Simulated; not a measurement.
Input for the program (plane-wave DFT), AgSnSe2:

```yaml
crystal:
  lattice:
    - [2.0231592655, 1.1680715465, 6.5099232625]
    - [-2.0231592655, 1.1680715465, 6.5099232625]
    - [0.0, -2.3361430931, 6.5099232625]
  atoms:
    - { symbol: Ag, position: [0.0, 0.0, 0.0] }
    - { symbol: Sn, position: [0.5, 0.5, 0.5] }
    - { symbol: Se, position: [0.74771884, 0.74771884, 0.74771884] }
    - { symbol: Se, position: [0.25228116, 0.25228116, 0.25228116] }
basis:
  ecutwfc: 420
kpoints:
  mp_grid: { grid: [1, 7, 2] }
hamiltonian:
  xc: pbe
  dispersion: d3bjatm
scf:
  occupations: { method: gaussian, width: 0.1 }
  convergence: { dr2_threshold: "1e-3 eV" }
output:
  forces: true
  stress: true
  eigenvalues: true
```

Command:

```bash
dft run input.yaml --threads 1 --pin off --max-ram 1331MiB --backend cpu --events-out ev --progress --plain --runs-dir out
```

From the log (HF is the Harris–Foulkes energy, dr2 the density residual in eV):

```text
Warning: crystal.symmetry: narrowed to the stabiliser of the k-point mesh — unitary ops 12 → 2; excluded 10 operations that carry a point of the 1×7×2 mesh (shift [0, 0, 0]) off the mesh (the run samples exactly the mesh kpoints.mp_grid names, as under crystal.symmetry.detect: false, and its converged state has the mesh's symmetry, not the crystal's …
Warning: scf.convergence.dr2_threshold = 1e-3 eV is looser than this run's default, which is 1e-7 eV or tighter. The error in the forces grows as the threshold's square root, so leave the key out unless less accurate forces are enough
Warning: output.stress: scf.convergence.dr2_threshold = 1e-3 eV is looser than the 4e-10 eV advised for a printed stress (1e-10 eV for each atom of the cell: 4). What an SCF threshold leaves in a stress goes as its square root, and in the free energy as the threshold itself …
basis.fft_grid_basis auto: the FFT boxes are laid along the combinations [[1, 0, -1], [0, 1, -1], [0, 0, 1]] of the cell's own vectors, 4.046, 4.046 and 6.916 Å long. The dense box has 30×30×48 points. Along the cell's own vectors, as sized, it would have 48×48×48, 2.56 times as many. Of the 12 symmetry operations that the crystal satisfies within crystal.symmetry.tolerance (time reversal apart …
Pseudopotential: Ag, paw, valence charge 19, recommended cutoff 420 eV (normal)
Pseudopotential: Sn, paw, valence charge 14, recommended cutoff 420 eV (normal)
Pseudopotential: Se, paw, valence charge 16, recommended cutoff 420 eV (normal)
Crystal: 4 atoms, lattice volume = 92.305 Å³
Basis set: ecut = 420 eV, 1803 PW (Γ), FFT grids on a1−a3, a2−a3, a3, exchange–correlation on 60×60×96 points (8 copies of the dense FFT grid, shifted against one another)
Bands: 39, of which v1, the nominal top of the filled ones, is band 33 counted from 1 (32 counted from 0)
Symmetry: 2 space group operations
k-points: 8 of 14
Initial density: superposition of atomic densities, corrected by the library's trained network
SCF iter   1: HF=-24555.364483 eV  Δρ=6.57e-3  dr2=3.79e-2
SCF iter   2: HF=-24555.354567 eV  Δρ=2.11e-3  dr2=4.22e-3
SCF iter   3: HF=-24555.353319 eV  Δρ=5.69e-4  dr2=4.43e-4
automatic band count: iteration 3 solves 38 bands in place of 39: the levels show a gap, and the empty bands left out lie too high to hold charge; the band table lists the bands solved (type scf.n_extra_bands for more)
SCF iter   4: F=-24555.353223 eV  HF=-24555.353230 eV  Δρ=1.14e-4  dr2=1.46e-5
SCF iter   5: F=-24555.353228 eV  HF=-24555.353229 eV  Δρ=3.42e-5  dr2=8.60e-7
SCF iter   6: F=-24555.353229 eV  HF=-24555.353229 eV  Δρ=6.98e-6  dr2=9.67e-8
SCF 1 converged in 6 iterations: F = -24555.353229 eV  dr2 = 9.67e-8
SCF converged after 6 iterations
Free energy (F): -24555.353229 eV
E sigma→0 (E₀):  -24555.348456 eV
Entropy (-TS):   -0.009546 eV (-2.387 meV/atom)
Fermi energy:    10.805882 eV
--- Forces (eV/Å), atoms counted from 1 ---
  atom   1  Ag     0.00000000     0.00000000     0.00000000
  atom   2  Sn     0.00000000     0.00000000     0.00000000
  atom   3  Se     0.13011950    -0.17437145     0.00941129
  atom   4  Se    -0.13011950     0.17437145    -0.00941129
--- Stress (GPa, compression-positive) ---
       -2.078077       2.471534      -0.745719
        2.471534       3.709755      -2.173610
       -0.745719      -2.173610      -2.516900
  P = ⅓ Tr σ = -0.2951 GPa (-2.951 kbar)
```

The inputs are trials, many of them unsound on purpose. Their numbers show the effect of the settings and aren't properties of the material.

Wall-clock times with 4 atoms in the input: PBE+D3(BJ)+ATM single point, 5.7 s; PBE single point, 13 s. They ran on one thread (processor not recorded). This isn't a like-for-like benchmark. The program was a development build.
